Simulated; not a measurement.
TaC:

```
CELL_PARAMETERS angstrom
0.00000 2.22300 2.22300
2.22300 0.00000 2.22300
2.22300 2.22300 0.00000
ATOMIC_POSITIONS crystal
Ta 0.00000 0.00000 0.00000
C 0.50000 0.50000 0.50000
```

Base run:

```yaml
Program: an electronic-structure code
Functional: PBEsol
Potentials_or_basis: all-electron LAPW, scalar-relativistic
Cutoff: 330 eV (chosen from the basis error)
Basis_error_allowed: 0.001 eV/atom
k_mesh: 10 × 10 × 10
Occupations: fermi-dirac, width 0.05 eV
Spin: no spin polarisation
```

Its results: band gap on the k mesh none (metal or under the smearing width); pressure -1.7 GPa.

Q: The run is repeated on the same cell with these changes: hubbard terms from none to Ta d U = 4 eV. What comes out?

A: Band gap on the k mesh none (metal or under the smearing width); pressure 1.5 GPa.

Caveats: U is the effective U less J, on atomic orbitals that reach past the spheres (some runs); U without spin polarisation on a metal has little footing (some runs); the U is typed as a test and isn't derived for this compound (some runs).

Time and hardware: of two timed runs behind this (inputs of 2 atoms), the shorter took 8.1 s of wall time and the longer 12 s, on one thread of Intel Xeon Platinum 8488C (Sapphire Rapids). The hosts were shared, and the program was a development build.
